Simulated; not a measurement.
**CdAu: do energies and stresses tell the same story?**

All numbers below come from DFT PBE, scalar-relativistic, plane waves, PAW.

Plane waves to 420 eV, a k mesh through Γ of 12×12×12 on the computed 2-atom cell and Gaussian smearing (0.10 eV); no spin polarisation.

Relaxed cell: Pm-3m, a = 3.389 Å, b = 3.389 Å, c = 3.389 Å, α = 90.00°, β = 90.00°, γ = 90.00°, 2 atoms in the primitive cell. Whether it is the stable form of this composition wasn't checked.

Energies at zero smearing and pressures from the stress tensor, at volumes with shape and atoms relaxed:
| V (Å³/atom) | E − E(first) (meV/atom) | P (GPa) |
| --- | --- | --- |
| 17.120 | 0.00 | 16.85 |
| 17.704 | -50.81 | 11.27 |
| 18.287 | -83.18 | 6.70 |
| 18.871 | -100.52 | 2.98 |
| 19.455 | -105.65 | -0.05 |
| 20.038 | -100.83 | -2.52 |
| 20.622 | -87.88 | -4.54 |
| 21.400 | -60.47 | -6.65 |

Check P = −dE/dV between neighbouring volumes, and get the bulk modulus from the pressures alone.

With 1 eV/Å³ = 160.2 GPa:
```
middle V (Å³/atom)  −ΔE/ΔV (GPa) mean P (GPa)
            17.412        13.947        14.058
            17.995         8.888         8.986
            18.579         4.760         4.844
            19.163         1.406         1.468
            19.746        -1.321        -1.283
            20.330        -3.555        -3.527
            21.011        -5.644        -5.592
```

The two differ by 0.11 GPa at most. The mean of two end pressures misses the average over a step by about ΔV² P″/12, up to 0.09 GPa here; with that taken off 0.02 GPa remains. Around V = 19.455 Å³/atom, the two neighbours give B = −V ΔP/ΔV = 19.455 × 5.50 / 1.167 = 91.7 GPa, against B0 = 91.4 GPa from the Birch–Murnaghan fit of the energies.

Spin–orbit coupling is left out, which can shift energies with elements as heavy as these.

Wall-clock times with 2 atoms in the input, where recorded: PBE single point (8 runs), 3.6 to 23 s each; PBE cell relaxation, 25 s. They ran on one thread of Arm Neoverse V1. Launch command: `dft run input.yaml --threads 1 --pin off --max-ram 2560MiB --backend cpu --events-out ev --progress --plain --runs-dir out`. Each time covers all that its run computed. The hosts were shared with other jobs. The program was a development build.
